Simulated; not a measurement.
A crystal relaxed with r2SCAN in a plane-wave code has space group F-43m (No. 216) and a = 4.553 Å.

```
atom  site       x       y       z
  Zn    4a  0.0000  0.0000  0.0000
  Xx    4d  0.2500  0.2500  0.7500
```

r2SCAN gives a direct gap of 1.13 eV at Γ. The HSE06 gap is direct at Γ: 2.41 eV. Meshes: r2SCAN 10×10×10, HSE06 6×6×6. r2SCAN's ε∞ is 4.5 in all directions.

Task: Which element is Xx?
A. O
B. Te
C. S
D. Se

Result: A. Xx is O: ZnO (started from an entry of an open crystallographic database). Around Zn lie 4 O at 1.97 Å; around O lie 4 Zn at 1.97 Å.

The values are computed, spin-unpolarised, and not measurements.

The meshes of the hybrids are coarse, so their gaps aren't converged to the digits shown.

Time and hardware: 8 timed runs behind this (inputs of 2 atoms) took 1.2 to 28 s of wall time each (median 4.1 s), on 2 threads of Arm Neoverse V1. The hosts were shared, so the times are rough. The program was a development build.
